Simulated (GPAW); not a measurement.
A run of GPAW 26.7.0 is set up as follows.

File run.py:

```python
from ase import Atoms
from ase.dft.bandgap import bandgap
from ase.io import write
from ase.units import GPa
from gpaw import GPAW, PW, setup_paths

setup_paths.insert(0, '.')

atoms = Atoms(['Pt', 'Mo'],
              cell=[[2.8214747274, 0.0, 0.0],
                    [-1.4107373637, 2.44346879, 0.0],
                    [0.0, 0.0, 4.527088]],
              scaled_positions=[[0.3333333333, 0.6666666667, 0.5],
                                [0.6666666667, 0.3333333333, 0.0]],
              pbc=True)

calc = GPAW(mode=PW(600),
            xc='PBEsol',
            kpts={'size': (11, 11, 6), 'gamma': True},
            occupations={'name': 'fermi-dirac', 'width': 0.05},
            nbands=28,
            convergence={'density': 1e-05, 'energy': 1e-05},
            maxiter=150,
            txt='gpaw.txt')
atoms.calc = calc
energy = atoms.get_potential_energy()
forces = atoms.get_forces()
stress = atoms.get_stress()
calc.write('gs.gpw')
write('result.traj', atoms)
print(f'Energy: {energy:.6f} eV')
print('Forces (eV/A):')
print(forces.round(4))
print('Stress (GPa):', (stress / GPa).round(3))
print('Fermi level:', round(calc.get_fermi_level(), 4), 'eV')
print(f'Gap: {bandgap(calc)[0]:.4f} eV, direct: {bandgap(calc, direct=True)[0]:.4f} eV')

path = atoms.cell.bandpath('GMKGALHA,LM,KH', npoints=60, eps=1e-4)
bs_calc = calc.fixed_density(kpts=path, symmetry='off', nbands=40,
                             convergence={'bands': 'CBM+6.0', 'eigenstates': 1e-6}, txt='bands.txt')
bs = bs_calc.band_structure()
bs.write('bs.json')
print(f'Gap on the path: {bandgap(bs_calc)[0]:.4f} eV')
```

Potentials or basis: PAW data sets generated in the run's folder for this functional, pw.

Command:

```console
$ gpaw-setup -f PBEsol Mo Pt
$ OMP_NUM_THREADS=1 python run.py
```

(1) What does it give for the pressure?

(2) What does it give for the band gap along the path?

Answers

(1) -11.2 GPa.

(2) none (metal or under the smearing width).

Caveat: spin-orbit coupling is left out, which moves the levels of the heavy elements.

The PBEsol band structure behind this (2 atoms in its input) took 63 s of wall time on one thread of Arm Neoverse V1. The host was shared with other jobs, which can slow a run.
